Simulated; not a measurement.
Wanted: the native input for a run.

* Task: density of states
* Functional: PBEsol
* Potentials or basis: all-electron PAW datasets made for the crystal
* Cutoff: 320 eV (chosen from the basis error)
* k mesh: 9 × 9 × 6
* Occupations: fermi-dirac, width 0.05 eV
* Spin: no spin polarisation

The system is P2W.

```
CELL_PARAMETERS angstrom
1.58245 -5.57995 0.00000
1.58245 5.57995 0.00000
0.00000 0.00000 4.97320
ATOMIC_POSITIONS crystal
W 0.09314 0.90686 0.50000
W 0.90686 0.09314 0.00000
P 0.29800 0.70200 0.30030
P 0.70200 0.29800 0.80030
P 0.42990 0.57010 0.61670
P 0.57010 0.42990 0.11670
```

The input as run:

input.yaml

```yaml
crystal:
  lattice:
    - [1.58245, -5.57995, 0.0]
    - [1.58245, 5.57995, 0.0]
    - [0.0, 0.0, 4.9732]
  atoms:
    - { symbol: W, position: [0.09314, 0.90686, 0.5] }
    - { symbol: W, position: [0.90686, 0.09314, 0.0] }
    - { symbol: P, position: [0.298, 0.702, 0.3003] }
    - { symbol: P, position: [0.702, 0.298, 0.8003] }
    - { symbol: P, position: [0.4299, 0.5701, 0.6167] }
    - { symbol: P, position: [0.5701, 0.4299, 0.1167] }
kpoints:
  mp_grid: { grid: [9, 9, 6] }
scf:
  occupations: { method: fermi_dirac, width: 0.05 }
hamiltonian:
  xc: pbesol
  pseudopotentials: { kind: all_electron, datasets: crystal }
output:
  forces: true
  stress: true
  eigenvalues: true
  dos: { projected: false, de: 0.2, e_range: [-20, 8] }
  elf: true
  volumetric_format: npy
```

Potentials or basis: all-electron PAW datasets made for the crystal.

Command:

```sh
$ dft run input.yaml --threads 4 --pin off --max-ram 12288MiB --backend cpu --events-out ev --progress --plain --runs-dir out
```

Results of the run:

The pressure is -2.1 GPa. The largest force is 0.191 eV/Å. The band gap on the k mesh is none (metal or under the smearing width).

Caveat: the program warned that the printed levels may be off, so bands, gaps and densities of states are rough.

Run time: 96 s on 4 threads of AMD EPYC (Zen 3) (shared host), peak memory 1.6 GiB.
